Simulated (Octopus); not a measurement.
# K2S (Fm-3m) in Octopus: reference runs

Reference runs on K2S: the cell as given.

All numbers are computed with Octopus 16.4; they aren't measurements. Logs are shortened: lines on timing, memory, paths and dates and some standing lists are left out, and cuts for length are marked.

### Step 1. The structure

It takes space group Fm-3m (No. 225, cubic). The conventional cell has a = 7.414 Å, b = 7.414 Å, c = 7.414 Å, α = 90.00°, β = 90.00°, γ = 90.00°. K (site symmetry -43m) is surrounded by 4 S at 3.21 Å. Around S (site symmetry m-3m) lie 8 K at 3.21 Å.

The cell is a database's computed one.

### Step 2. Single point, PBEsol

inp

```
CalculationMode = gs
UnitsOutput = eV_Angstrom
PeriodicDimensions = 3
ExperimentalFeatures = yes
PseudopotentialSet = pseudodojo_pbesol
%LatticeParameters
 1*angstrom | 1*angstrom | 1*angstrom
%
%LatticeVectors
 0 | 3.7069394613 | 3.7069394613
 3.7069394613 | 0 | 3.7069394613
 3.7069394613 | 3.7069394613 | 0
%
%ReducedCoordinates
 "K" | 0.25 | 0.25 | 0.25
 "K" | 0.75 | 0.75 | 0.75
 "S" | 0 | 0 | 0
%
%Spacing
 0.14168660*angstrom | 0.14168660*angstrom | 0.14168660*angstrom
%
DerivativesOrder = 8
%KPointsGrid
 6 | 6 | 6
%
KPointsUseSymmetries = yes
XCFunctional = gga_x_pbe_sol + gga_c_pbe_sol
SmearingFunction = fermi_dirac
Smearing = 0.05*eV
ExtraStates = 7
Eigensolver = chebyshev_filter
ConvRelDens = 3e-7
MaximumIter = 120
```

Potentials or basis: pseudodojo_pbesol (PseudoDojo 0.4, PBEsol).

Run with:

```
$ OMP_NUM_THREADS=1 octopus > out.log
```

out.log:

```text
Running octopus

[... 13 lines left out ...]

Input: [AllElectronType = no]
Input: [PseudopotentialSet = pseudodojo_pbesol]
Reading Coordinates from ReducedCoordinates block

****************************** Species *******************************
  Species 'K'
    type             : pseudopotential
    file             : 'K.upf'
    file format      : UPF2
    valence charge   : 9.0
    atomic number    :  19
    form on file     : kleinman-bylander
    lmax             : 2
    llocal           : -1
    projectors per l : 2
    total projectors : 6
    application form : kleinman-bylander
    orbitals         :  5
    bound orbitals   :  5

  Species 'S'
    type             : pseudopotential
    file             : 'S.upf'
    file format      : UPF2
    valence charge   : 6.0
    atomic number    :  16
    form on file     : kleinman-bylander
    lmax             : 2
    llocal           : -1
    projectors per l : 2
    total projectors : 6
    application form : kleinman-bylander
    orbitals         :  4
    bound orbitals   :  4

**********************************************************************

***************************** Symmetries *****************************
Space group No.  225
International: Fm-3m
Schoenflies: Oh^5
Info: The system has    48 symmorphic symmetries that can be used.
  Index                Rotation matrix                      Fractional translations
    1 :     1   0   0     0   1   0     0   0   1      0.000000    0.000000    0.000000
    2 :    -1   0   0     0  -1   0     0   0  -1      0.000000    0.000000    0.000000
    3 :     1   0  -1     1   0   0     1  -1   0      0.000000    0.000000    0.000000
    4 :    -1   0   1    -1   0   0    -1   1   0      0.000000    0.000000    0.000000
    5 :     0   1  -1     1   0  -1     0   0  -1      0.000000    0.000000    0.000000
    6 :     0  -1   1    -1   0   1     0   0   1      0.000000    0.000000    0.000000
[... 40 lines left out ...]
   47 :     0   1  -1    -1   1   0     0   1   0      0.000000    0.000000    0.000000
   48 :     0  -1   1     1  -1   0     0  -1   0      0.000000    0.000000    0.000000
Info: The system also has     0 nonsymmorphic symmetries (not used for electrons).
**********************************************************************

Input: [CurvMethod = curv_affine]
Input: [DerivativesStencil = stencil_stargeneral]

****************************** Lattice *******************************
  Lattice Vectors [A]
    0.000000    3.706939    3.706939
    3.706939    0.000000    3.706939
    3.706939    3.706939    0.000000
  Cell volume =           101.8771 [A^3]
  Reciprocal-Lattice Vectors [A^-1]
   -0.847490    0.847490    0.847490
    0.847490   -0.847490    0.847490
    0.847490    0.847490   -0.847490
  Cell angles [degree]
    alpha =   60.000
    beta  =   60.000
    gamma =   60.000
**********************************************************************

Checking if the generated full k-point grid is symmetric

    16 k-points generated from parameters :
 ---------------------------------------------------
    n =    6    6    6

    s1  =  0.00  0.00  0.00

   index |      weight  |             coordinates              |
       1 |     0.004630 |    0.000000    0.000000    0.000000  |
       2 |     0.037037 |    0.166667    0.000000    0.000000  |
       3 |     0.027778 |    0.166667    0.166667    0.000000  |
       4 |     0.055556 |   -0.166667    0.166667    0.000000  |
       5 |     0.111111 |   -0.166667    0.166667    0.166667  |
       6 |     0.037037 |    0.333333    0.000000    0.000000  |
[... 8 lines left out ...]
      15 |     0.055556 |   -0.333333    0.500000    0.166667  |
      16 |     0.013889 |    0.500000    0.500000    0.000000  |

Input: [SmearingFunction = fermi_dirac]
Input: [SymmetrizeDensity = yes]

******************************* States *******************************
[... 74 lines left out ...]
Info: Could not find 'restart/gs' directory for restart.
[... 18 lines left out ...]
** Warning:
**   Cannot do LCAO for all states because there are not enough atomic orbitals.
**   Required: 19. Available: 14. 5 orbitals will be randomized.

Info: Unnormalized total charge =     25.452169
Info: Renormalized total charge =     24.000000
Info: Setting up Hamiltonian.
Info: Performing initial LCAO calculation with     14 orbitals.
Info: Getting Hamiltonian matrix elements.

Eigenvalues [eV]
 #st  Spin   Eigenvalue      Occupation
#k =       1, k = (  0.000000,  0.000000,  0.000000)
   1   --   -31.456738       2.000000
   2   --   -31.389682       2.000000
   3   --   -14.783638       2.000000
   4   --   -14.771437       2.000000
   5   --   -14.771437       2.000000
   6   --   -14.583977       2.000000
   7   --   -14.570492       2.000000
   8   --   -14.570492       2.000000
   9   --   -12.469281       2.000000
  10   --    -2.240054       2.000000
  11   --    -2.238273       2.000000
  12   --    -2.238273       2.000000
  13   --     1.943749       1.536083
  14   --    57.304664       0.000000
#k =       2, k = (  0.166667,  0.000000,  0.000000)
   1   --   -31.397401       2.000000
   2   --   -31.340744       2.000000
   3   --   -14.589111       2.000000
   4   --   -14.578161       2.000000
   5   --   -14.454983       2.000000
   6   --   -14.387143       2.000000
   7   --   -14.374952       2.000000
   8   --   -14.301665       2.000000
   9   --   -12.379667       2.000000
  10   --    -2.045828       2.000000
  11   --    -2.029219       2.000000
  12   --    -2.027650       2.000000
  13   --     2.416884       0.000514
  14   --    57.516424       0.000000
[... 14 further k-points ...]
Fermi energy =     2.003613 eV
Generating random wavefunctions for states       15 and above
Orthogonalizing wavefunctions.
Info: Ground-state restart information will be written to 'restart/gs'.
Info: SCF using complex wavefunctions.
Info: Starting SCF iteration.

** Warning:
**   Symmetrization discrepancy ratio (scalar) =  8.95177E-03

*********************** SCF CYCLE ITER #    1 ************************
 etot  = -2.03121038E+03 abs_ev   =  3.48E+01 rel_ev   =  1.02E-01
 ediff =        7.46E+01 abs_dens =  6.28E+00 rel_dens =  2.62E-01
Matrix vector products: 400
Converged eigenvectors: 0

#  State  KPoint  Eigenvalue [eV]  Occupation    Error
      1       1      -31.478695    2.000000   ( 3.6E-05)
      1       2      -31.473931    2.000000   ( 6.0E-05)
      1       3      -31.472742    2.000000   ( 1.0E-04)
      1       4      -31.466869    2.000000   ( 1.6E-04)
      1       5      -31.463679    2.000000   ( 1.8E-04)
      1       6      -31.461069    2.000000   ( 1.8E-04)
      1      10      -31.460796    2.000000   ( 3.1E-04)
      1       9      -31.455082    2.000000   ( 3.6E-04)
[... 23 lines left out ...]
     19      16        9.370673    0.000000   ( 1.1E-01)
     19      11        9.424901    0.000000   ( 1.3E-01)
     19       9        9.437803    0.000000   ( 1.2E-01)
     18       3        9.445094    0.000000   ( 1.3E-01)
     19       2        9.732026    0.000000   ( 1.3E-01)
     19       3       10.291257    0.000000   ( 1.2E-01)
     19      10       10.610142    0.000000   ( 1.4E-01)
     19       1       13.128180    0.000000   ( 1.5E-02)

Density of states:

--------------------------%-------------------------------------------
--------------------------%-------------------------------------------
--------------------------%-------------------------------------------
--------------------------%-------------------------------------------
--------------------------%-------------------------------------------
--------------------------%------------------%------------------------
--------------------------%------------------%------------------------
%-------------------------%------------------%------------------------
%-------------------------%---%--------------%-----------%------------
%-------------------------%---%--------------%--------%-%%%%%%%%------
                                                ^

Fermi energy =    -0.712909 eV

**********************************************************************

** Warning:
**   Symmetrization discrepancy ratio (scalar) =  1.24737E-02

*********************** SCF CYCLE ITER #    2 ************************
 etot  = -1.98180539E+03 abs_ev   =  2.90E+01 rel_ev   =  9.25E-02
 ediff =        1.82E+00 abs_dens =  1.18E+00 rel_dens =  4.92E-02
Matrix vector products: 400
Converged eigenvectors: 0
[... 187 lines left out ...]
*********************** SCF CYCLE ITER #   18 ************************
 etot  = -1.93551634E+03 abs_ev   =  5.79E-05 rel_ev   =  2.05E-07
 ediff =        4.58E-06 abs_dens =  3.53E-06 rel_dens =  1.47E-07
Matrix vector products: 400
Converged eigenvectors: 122

#  State  KPoint  Eigenvalue [eV]  Occupation    Error
      1       1      -28.821054    2.000000   ( 1.0E-08)
      1       2      -28.815213    2.000000   ( 1.3E-08)
      1       3      -28.813753    2.000000   ( 1.3E-08)
      1       4      -28.806555    2.000000   ( 1.3E-08)
      1       5      -28.802640    2.000000   ( 1.0E-08)
      1       6      -28.799456    2.000000   ( 1.3E-08)
      1      10      -28.799087    2.000000   ( 1.3E-08)
      1       9      -28.792101    2.000000   ( 1.0E-08)
[... 23 lines left out ...]
     19      16        8.270301    0.000000   ( 3.6E-02)
     19      11        8.288804    0.000000   ( 2.3E-02)
     19       5        8.317301    0.000000   ( 2.7E-02)
     19       9        8.341972    0.000000   ( 2.7E-02)
     19       8        8.386951    0.000000   ( 2.5E-02)
     19      13        8.469389    0.000000   ( 2.6E-02)
     19      14        8.475451    0.000000   ( 2.5E-02)
     19       1        8.505076    0.000000   ( 7.2E-03)

Density of states:

------------------------------%---------------------------------------
------------------------------%---------------------------------------
------------------------------%---------------------------------------
------------------------------%%--------------------------------------
%-----------------------------%%--------------------------------------
%-----------------------------%%---------------------%----------------
%-----------------------------%%---------------------%-------------%--
%-----------------------------%%----%----------------%----------%%-%--
%-----------------------------%%----%----------------%%------%--%%-%%%
%-----------------------------%%----%----------------%%-----%%-%%%%%%%
                                                        ^

Fermi energy =     1.374976 eV

**********************************************************************

Info: SCF converged in   18 iterations

** Warning:
**   Some of the states are not fully converged!

Info: Number of matrix-vector products:       7200
Info: Finished writing information to 'restart/gs'.

Octopus emitted 21 warnings.
```

Wall time 6.2 min (1 thread of Intel Xeon Platinum 8488C (Sapphire Rapids), shared host); peak memory 0.86 GiB.

What came out:

```
Free energy            : -1935.5164 eV
Band gap on the k mesh : 2.27 eV, indirect (least direct gap 2.47 eV)
```
